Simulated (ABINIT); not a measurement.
# ZrS (Fm-3m) in ABINIT: notebook

Aim: see how the results for ZrS move with the level of theory and the settings. Levels: PW91, SOGGA, BLYP, HCTH407, BP86, RPBE+D3. Tasks: equation of state, band structure.

All numbers are computed with ABINIT 10.8.3 (patched build); they aren't measurements. Logs are shortened: lines on timing, memory, paths and dates and some standing lists are left out, and cuts for length are marked. The log counts tension as positive stress, the text compression.

### 1 The crystal as given

The structure is cubic, space group Fm-3m (No. 225). The conventional cell has a = 5.250 Å, b = 5.250 Å, c = 5.250 Å, α = 90.00°, β = 90.00°, γ = 90.00°. Zr (site symmetry m-3m) is surrounded by 6 S at 2.62 Å. S (site symmetry m-3m) is surrounded by 6 Zr at 2.62 Å.

### 2 Equation of state, PW91

Contents of run.abi:

```
ndtset 7
getwfk -1
scalecart1 3*0.9795861087
scalecart2 3*0.9864848297
scalecart3 3*0.9932883884
scalecart4 3*1.0000000000
scalecart5 3*1.0066227096
scalecart6 3*1.0131594038
scalecart7 3*1.0196128224

pp_dirpath "./"
pseudos "Zr.GGA_PBE-JTH.xml, S.GGA_PBE-JTH.xml"

acell 3*1.0 Angstrom
rprim
     0.0000000000     2.6250000000     2.6250000000
     2.6250000000     0.0000000000     2.6250000000
     2.6250000000     2.6250000000     0.0000000000
ntypat 2
znucl 40 16
natom 2
typat 1 2
xred
     0.0000000000     0.0000000000     0.0000000000
     0.5000000000     0.5000000000     0.5000000000

ecut 544.227725 eV
pawecutdg 40.0

kptopt 1
ngkpt 9 9 9
nshiftk 1
shiftk 0.0 0.0 0.0

ixc -109134

nband 13
occopt 3
tsmear 0.05 eV

nstep 100
tolvrs 1.0e-9

iomode 3
prtwf 1
prtden 0
prteig 0
prtebands 0
enunit 1
```

Potentials or basis: JTH PAW PBE v2.0.

Launch:

```
> abinit run.abi > log 2>&1
```

run.abo:

```text
.Version 10.8.3 of ABINIT
 DATASET    1 : space group Fm -3 m (#225); Bravais cF (face-center cubic)
================================================================================
 Values of the parameters that define the memory need for DATASET  1.
     intxc =       0    ionmov =       0      iscf =      17    lmnmax =      18
     lnmax =       6     mgfft =      30  mpssoang =       3    mqgrid =    3001
     natom =       2  nloc_mem =       2    nspden =       1   nspinor =       1
    nsppol =       1      nsym =      48    n1xccc =       1    ntypat =       2
    occopt =       3   xclevel =       2
       mpw =        1002          nfft =       27000          nkpt =          35
 PAW method is used; the additional fine FFT grid is defined by:
   mgfftf=        40    nfftf =     64000
================================================================================
================================================================================
[... 71 lines left out ...]
 DATASET    7 : space group Fm -3 m (#225); Bravais cF (face-center cubic)
================================================================================
 Values of the parameters that define the memory need for DATASET  7.
     intxc =       0    ionmov =       0      iscf =      17    lmnmax =      18
     lnmax =       6     mgfft =      30  mpssoang =       3    mqgrid =    3001
     natom =       2  nloc_mem =       2    nspden =       1   nspinor =       1
    nsppol =       1      nsym =      48    n1xccc =       1    ntypat =       2
    occopt =       3   xclevel =       2
       mpw =        1125          nfft =       27000          nkpt =          35
 PAW method is used; the additional fine FFT grid is defined by:
   mgfftf=        45    nfftf =     91125
================================================================================
================================================================================

--------------------------------------------------------------------------------
------------- Echo of variables that govern the present computation ------------
--------------------------------------------------------------------------------
 -outvars: echo values of preprocessed input variables --------
            acell      1.8897261259E+00  1.8897261259E+00  1.8897261259E+00 Bohr
              amu      9.12240000E+01  3.20660000E+01
             ecut      2.00000000E+01 Hartree
           enunit           1
           getwfk          -1
              ixc     -109134
           jdtset        1    2    3    4    5    6    7
         kptrlatt        9    0    0      0    9    0      0    0    9
          kptrlen1     6.18483760E+01
          kptrlen2     6.22839422E+01
          kptrlen3     6.27135003E+01
          kptrlen4     6.31372530E+01
          kptrlen5     6.35553927E+01
          kptrlen6     6.39681016E+01
          kptrlen7     6.43755527E+01
            natom           2
[... 119 lines left out ...]
 getcut: wavevector=  0.0000  0.0000  0.0000  ngfft=  40  40  40
         ecut(hartree)=     40.000   => boxcut(ratio)=   2.04446

--- Pseudopotential description ------------------------------------------------
- pspini: atom type   1  psp file is ./Zr.GGA_PBE-JTH.xml
 Pseudopotential format is: paw10
 basis_size (lnmax)=  6 (lmn_size= 18), orbitals=   0   0   1   1   2   2
 Spheres core radius: rc_sph= 2.22030268
 Shapefunction is BESSEL type: shapef(r,l)=aa(1,l)*jl(q(1,l)*r)+aa(2,l)*jl(q(2,l)*r)
 Radius for shape functions =  2.22030268
 Compensation charge density is not taken into account in XC energy/potential

- pspini: atom type   2  psp file is ./S.GGA_PBE-JTH.xml
 Pseudopotential format is: paw10
 basis_size (lnmax)=  4 (lmn_size=  8), orbitals=   0   0   1   1
 Spheres core radius: rc_sph= 1.90380259
 Shapefunction is SIN type: shapef(r)=[sin(pi*r/rshp)/(pi*r/rshp)]**2
 Radius for shape functions =  1.40128485
 Compensation charge density is not taken into account in XC energy/potential

   3.39016344E+02                                ecore*ucvol(ha*bohr**3)
--------------------------------------------------------------------------------

================================================================================

--- !BeginCycle
iteration_state: {dtset: 1, }
solver: {iscf: 17, nstep: 100, nline: 4, wfoptalg: 10, }
tolerances: {tolvrs: 1.00E-09, }
...
[... 1188 lines left out ...]
-Cartesian components of stress tensor (GPa)         [Pressure= -8.2076E+00 GPa]
- sigma(1 1)=  8.20755829E+00  sigma(3 2)=  0.00000000E+00
- sigma(2 2)=  8.20755829E+00  sigma(3 1)=  0.00000000E+00
- sigma(3 3)=  8.20755829E+00  sigma(2 1)=  0.00000000E+00

== END DATASET(S) ==============================================================
================================================================================

 -outvars: echo values of variables after computation  --------
            acell      1.8897261259E+00  1.8897261259E+00  1.8897261259E+00 Bohr
           etotal1    -5.8010644172E+01
           etotal2    -5.8011605618E+01
           etotal3    -5.8012041492E+01
           etotal4    -5.8012008291E+01
           etotal5    -5.8011551711E+01
           etotal6    -5.8010722098E+01
           etotal7    -5.8009549346E+01
            fcart1    -0.0000000000E+00 -0.0000000000E+00 -0.0000000000E+00
                      -0.0000000000E+00 -0.0000000000E+00 -0.0000000000E+00
            fcart2    -0.0000000000E+00 -0.0000000000E+00 -0.0000000000E+00
                      -0.0000000000E+00 -0.0000000000E+00 -0.0000000000E+00
            fcart3    -0.0000000000E+00 -0.0000000000E+00 -0.0000000000E+00
                      -0.0000000000E+00 -0.0000000000E+00 -0.0000000000E+00
            fcart4    -0.0000000000E+00 -0.0000000000E+00 -0.0000000000E+00
                      -0.0000000000E+00 -0.0000000000E+00 -0.0000000000E+00
            fcart5    -0.0000000000E+00 -0.0000000000E+00 -0.0000000000E+00
                      -0.0000000000E+00 -0.0000000000E+00 -0.0000000000E+00
[... 38 lines left out ...]
                       0.0000000000E+00  0.0000000000E+00  0.0000000000E+00
           xangst1     0.0000000000E+00  0.0000000000E+00  0.0000000000E+00
                       2.5714135353E+00  2.5714135353E+00  2.5714135353E+00
           xangst2     0.0000000000E+00  0.0000000000E+00  0.0000000000E+00
                       2.5895226780E+00  2.5895226780E+00  2.5895226780E+00
           xangst3     0.0000000000E+00  0.0000000000E+00  0.0000000000E+00
                       2.6073820195E+00  2.6073820195E+00  2.6073820195E+00
           xangst4     0.0000000000E+00  0.0000000000E+00  0.0000000000E+00
                       2.6250000000E+00  2.6250000000E+00  2.6250000000E+00
           xangst5     0.0000000000E+00  0.0000000000E+00  0.0000000000E+00
                       2.6423846127E+00  2.6423846127E+00  2.6423846127E+00
           xangst6     0.0000000000E+00  0.0000000000E+00  0.0000000000E+00
                       2.6595434350E+00  2.6595434350E+00  2.6595434350E+00
           xangst7     0.0000000000E+00  0.0000000000E+00  0.0000000000E+00
                       2.6764836588E+00  2.6764836588E+00  2.6764836588E+00
             xred      0.0000000000E+00  0.0000000000E+00  0.0000000000E+00
                       5.0000000000E-01  5.0000000000E-01  5.0000000000E-01
 Calculation completed.
```

Wall time 88 s (1 thread of AMD EPYC 9R14 (Zen 4), shared host); peak memory 0.15 GiB.

What came out:

```yaml
Equilibrium_volume: 17.88 Å³/atom
Bulk_modulus: 134 GPa
Pressure_derivative_of_the_bulk_modulus: 4.4
```

Energy against volume, from the lowest point:
```csv
volume (Å³/atom),energy (meV/atom)
17.003,19.01
17.364,5.93
17.726,0.00
18.088,0.45
18.450,6.66
18.811,17.95
19.173,33.91
```

Caveat: pressures at fixed basis lie under the slope of the energies; the PAW data sets were made with another functional, which shifts forces and pressure a little.

### 3 Band structure, SOGGA

Contents of run.abi:

```
ndtset 2

pp_dirpath "./"
pseudos "Zr.GGA_PBE-JTH.xml, S.GGA_PBE-JTH.xml"

acell 3*1.0 Angstrom
rprim
     0.0000000000     2.6250000000     2.6250000000
     2.6250000000     0.0000000000     2.6250000000
     2.6250000000     2.6250000000     0.0000000000
ntypat 2
znucl 40 16
natom 2
typat 1 2
xred
     0.0000000000     0.0000000000     0.0000000000
     0.5000000000     0.5000000000     0.5000000000

ecut 20.0
pawecutdg 40.0

ixc -150130

occopt 3
tsmear 0.00183747

nstep 100

iomode 3
prtwf 0
prteig 0
prtebands 0
prtden1 1

kptopt1 1
ngkpt1 9 9 9
nshiftk1 1
shiftk1 0.0 0.0 0.0
nband1 13
tolvrs1 1.0e-9

iscf2 -2
getden2 1
nband2 19
nbdbuf2 4
tolwfr2 1.0e-11
kptopt2 -9
ndivsm2 8
prteig2 1
kptbounds2
     0.0000000000     0.0000000000     0.0000000000
     0.5000000000     0.0000000000     0.5000000000
     0.5000000000     0.2500000000     0.7500000000
     0.3750000000     0.3750000000     0.7500000000
     0.0000000000     0.0000000000     0.0000000000
     0.5000000000     0.5000000000     0.5000000000
     0.6250000000     0.2500000000     0.6250000000
     0.5000000000     0.2500000000     0.7500000000
     0.5000000000     0.5000000000     0.5000000000
     0.3750000000     0.3750000000     0.7500000000
```

Potentials or basis: JTH PAW PBE v2.0.

Launch:

```
> abinit run.abi > log 2>&1
```

Wall time 43 s (1 thread of AMD EPYC 9R14 (Zen 4), shared host); peak memory 0.14 GiB.

It converged, with:

* Free energy: -1574.2689 eV
* Pressure: -8.3 GPa
* Band gap on the k mesh: none (metal or under the smearing width)
* Valence electrons inside the program's atomic spheres: Zr 9.04; S 3.65

Levels at the corners of the path, in eV from the Fermi level:
```csv
point,band 6,band 7,band 8,band 9,band 10,band 11,band 12,band 13
Γ,-3.42,-3.42,-3.42,-1.30,-1.30,-1.30,-0.62,-0.62
X,-6.21,-4.38,-4.38,-3.42,0.58,2.47,2.47,2.81
W,-6.04,-5.86,-5.86,0.09,0.09,1.82,2.43,2.48
K,-6.25,-6.08,-5.20,-1.43,1.86,2.07,2.48,2.60
Γ,-3.42,-3.42,-3.42,-1.30,-1.30,-1.30,-0.62,-0.62
L,-7.98,-5.88,-5.88,1.56,1.56,1.84,1.86,5.72
U,-6.25,-6.08,-5.20,-1.43,1.86,2.07,2.48,2.60
W,-6.04,-5.86,-5.86,0.09,0.09,1.82,2.43,2.48
L,-7.98,-5.88,-5.88,1.56,1.56,1.84,1.86,5.72
K,-6.25,-6.08,-5.20,-1.43,1.86,2.07,2.48,2.60
```

Caveat: the PAW data sets were made with another functional, which shifts forces and pressure a little.

### 4 Equation of state, BLYP

Contents of run.abi:

```
# Datasets: one volume each
ndtset 7
getwfk -1
scalecart1 3*0.9795861087
scalecart2 3*0.9864848297
scalecart3 3*0.9932883884
scalecart4 3*1.0000000000
scalecart5 3*1.0066227096
scalecart6 3*1.0131594038
scalecart7 3*1.0196128224

# Pseudopotentials
pp_dirpath "./"
pseudos "Zr.GGA_PBE-JTH.xml, S.GGA_PBE-JTH.xml"

# Structure
acell 3*1.0 Angstrom
rprim
     0.0000000000     2.6250000000     2.6250000000
     2.6250000000     0.0000000000     2.6250000000
     2.6250000000     2.6250000000     0.0000000000
ntypat 2
znucl 40 16
natom 2
typat 1 2
xred
     0.0000000000     0.0000000000     0.0000000000
     0.5000000000     0.5000000000     0.5000000000

# Plane-wave basis
ecut 20.0
pawecutdg 40.0

# k points
kptopt 1
ngkpt 9 9 9
nshiftk 1
shiftk 0.0 0.0 0.0

# Exchange and correlation
ixc -106131

# Bands and occupations
nband 13
occopt 3
tsmear 0.00183747

# SCF cycle
nstep 100
tolvrs 1.0e-9

# Output
iomode 3
prtwf 1
prtden 0
prteig 0
prtebands 0
```

Launch:

```
> abinit run.abi > log 2>&1
```

Run time: 80 s. Hardware: 1 thread of AMD EPYC 9R14 (Zen 4), shared host; peak memory 0.15 GiB.

Results (log left out):

| Item | Value |
| --- | --- |
| Equilibrium volume | 18.89 Å³/atom |
| Bulk modulus | 115 GPa |
| Pressure derivative of the bulk modulus | 4.4 |

Energy against volume, from the lowest point:
```
volume (Å³/atom)  energy (meV/atom)
          17.003              81.86
          17.364              51.46
          17.726              28.82
          18.088              13.15
          18.450               3.77
          18.811               0.00
          19.173               1.39
```

Caveat: pressures at fixed basis lie under the slope of the energies; the PAW data sets were made with another functional, which shifts forces and pressure a little. Zero-point motion and thermal expansion aren't in these numbers.

### 5 Band structure, HCTH407

Contents of run.abi:

```
# Datasets: ground state, then fixed potential
ndtset 2

# Pseudopotentials
pp_dirpath "./"
pseudos "Zr.GGA_PBE-JTH.xml, S.GGA_PBE-JTH.xml"

# Structure
acell 3.7123106012 3.7123106012 3.7123106012 Angstrom
rprim
     0.0000000000     0.7071067812     0.7071067812
     0.7071067812     0.0000000000     0.7071067812
     0.7071067812     0.7071067812     0.0000000000
ntypat 2
znucl 40 16
natom 2
typat 1 2
xred
     0.0000000000     0.0000000000     0.0000000000
     0.5000000000     0.5000000000     0.5000000000

# Plane-wave basis
ecut 20.0
pawecutdg 40.0

# Exchange and correlation
ixc 27

# Bands and occupations
occopt 3
tsmear 0.00183747

# SCF cycle
nstep 100

# Output
iomode 3
prtwf 0
prteig 0
prtebands 0
enunit 1
prtden1 1
prtvha1 1
prtvclmb1 1
prtpot1 1

# Dataset 1
kptopt1 1
ngkpt1 9 9 9
nshiftk1 1
shiftk1 0.0 0.0 0.0
nband1 13
tolvrs1 1.0e-9

# Dataset 2: bands along G-X-W-K-G-L-U-W-L-K
iscf2 -2
getden2 1
nband2 19
nbdbuf2 4
tolwfr2 1.0e-11
kptopt2 -9
ndivsm2 6
prteig2 1
kptbounds2
     0.0000000000     0.0000000000     0.0000000000
     0.5000000000     0.0000000000     0.5000000000
     0.5000000000     0.2500000000     0.7500000000
     0.3750000000     0.3750000000     0.7500000000
     0.0000000000     0.0000000000     0.0000000000
     0.5000000000     0.5000000000     0.5000000000
     0.6250000000     0.2500000000     0.6250000000
     0.5000000000     0.2500000000     0.7500000000
     0.5000000000     0.5000000000     0.5000000000
     0.3750000000     0.3750000000     0.7500000000
```

Potentials or basis: JTH PAW PBE v2.0.

Launch:

```
> abinit run.abi > log 2>&1
```

run.abo:

```text
.Version 10.8.3 of ABINIT
 DATASET    1 : space group Fm -3 m (#225); Bravais cF (face-center cubic)
================================================================================
 Values of the parameters that define the memory need for DATASET  1.
     intxc =       0    ionmov =       0      iscf =       7    lmnmax =      18
     lnmax =       6     mgfft =      30  mpssoang =       3    mqgrid =    3001
     natom =       2  nloc_mem =       2    nspden =       1   nspinor =       1
    nsppol =       1      nsym =      48    n1xccc =       1    ntypat =       2
    occopt =       3   xclevel =       2
       mpw =        1053          nfft =       27000          nkpt =          35
 PAW method is used; the additional fine FFT grid is defined by:
   mgfftf=        40    nfftf =     64000
================================================================================
================================================================================

 DATASET    2 : space group Fm -3 m (#225); Bravais cF (face-center cubic)
================================================================================
 Values of the parameters that define the memory need for DATASET  2.
     intxc =       0    ionmov =       0      iscf =      -2    lmnmax =      18
     lnmax =       6     mgfft =      30  mpssoang =       3    mqgrid =    3001
     natom =       2  nloc_mem =       2    nspden =       1   nspinor =       1
    nsppol =       1      nsym =      48    n1xccc =       1    ntypat =       2
    occopt =       3   xclevel =       2
       mpw =        1055          nfft =       27000          nkpt =         103
 PAW method is used; the additional fine FFT grid is defined by:
   mgfftf=        40    nfftf =     64000
[... 1584 lines left out ...]
  21.12977   23.46924   25.16577
 kpt# 101, nband= 19, wtk=  1.00000, kpt=  0.4000  0.4000  0.7000 (reduced coord)
 -38.20926  -16.36359  -16.29624  -16.20570   -2.47579    5.49681    6.20514    6.71952
  11.42874   13.74599   13.85034   14.75938   15.32740   17.67008   19.20006   20.42881
  21.72326   23.47845   25.19355
 kpt# 102, nband= 19, wtk=  1.00000, kpt=  0.3875  0.3875  0.7250 (reduced coord)
 -38.20859  -16.34829  -16.31278  -16.21137   -2.52175    5.73470    6.15620    6.81592
  11.12528   13.83142   13.99713   14.61491   14.99734   17.63607   19.38021   20.48563
  22.29786   23.43708   25.24296
 kpt# 103, nband= 19, wtk=  1.00000, kpt=  0.3750  0.3750  0.7500 (reduced coord)
 -38.20820  -16.34692  -16.31272  -16.21625   -2.56285    5.95774    6.10195    6.91510
  10.84173   13.93186   14.11147   14.61424   14.66660   17.42452   19.53124   20.68905
  22.64775   23.55359   25.31042

== END DATASET(S) ==============================================================
================================================================================

 -outvars: echo values of variables after computation  --------
            acell      7.0152503306E+00  7.0152503306E+00  7.0152503306E+00 Bohr
           etotal1    -5.8120083657E+01
            fcart1    -0.0000000000E+00 -0.0000000000E+00 -0.0000000000E+00
                      -0.0000000000E+00 -0.0000000000E+00 -0.0000000000E+00
            rprim      0.0000000000E+00  7.0710678120E-01  7.0710678120E-01
                       7.0710678120E-01  0.0000000000E+00  7.0710678120E-01
                       7.0710678120E-01  7.0710678120E-01  0.0000000000E+00
           strten1     8.4381751069E-05  8.4381751069E-05  8.4381751069E-05
                       0.0000000000E+00  0.0000000000E+00  0.0000000000E+00
           xangst      0.0000000000E+00  0.0000000000E+00  0.0000000000E+00
                       2.6250000000E+00  2.6250000000E+00  2.6250000000E+00
             xred      0.0000000000E+00  0.0000000000E+00  0.0000000000E+00
                       5.0000000000E-01  5.0000000000E-01  5.0000000000E-01
 Calculation completed.
```

Run time: 37 s. Hardware: 1 thread of AMD EPYC 9R14 (Zen 4), shared host; peak memory 0.13 GiB.

Results:

```
Free energy                                           : -1581.5280 eV
Pressure                                              : -2.5 GPa
Band gap on the k mesh                                : none (metal or under the smearing width)
Valence electrons inside the program's atomic spheres : Zr 9.10; S 3.73
```

Levels at the corners of the path, in eV from the Fermi level:
```tsv
point	band 7	band 8	band 9	band 10	band 11	band 12
Γ	-3.59	-3.59	-1.24	-1.24	-1.24	-0.64
X	-4.50	-4.50	-3.28	0.48	2.26	2.26
W	-5.89	-5.89	0.06	0.06	1.83	2.26
K	-6.11	-5.30	-1.37	1.72	1.90	2.40
Γ	-3.59	-3.59	-1.24	-1.24	-1.24	-0.64
L	-5.95	-5.95	1.42	1.42	1.72	2.07
U	-6.11	-5.30	-1.37	1.72	1.90	2.40
W	-5.89	-5.89	0.06	0.06	1.83	2.26
L	-5.95	-5.95	1.42	1.42	1.72	2.07
K	-6.11	-5.30	-1.37	1.72	1.90	2.40
```

Caveat: the PAW data sets were made with another functional, which shifts forces and pressure a little.

[end of part 1 of 2]
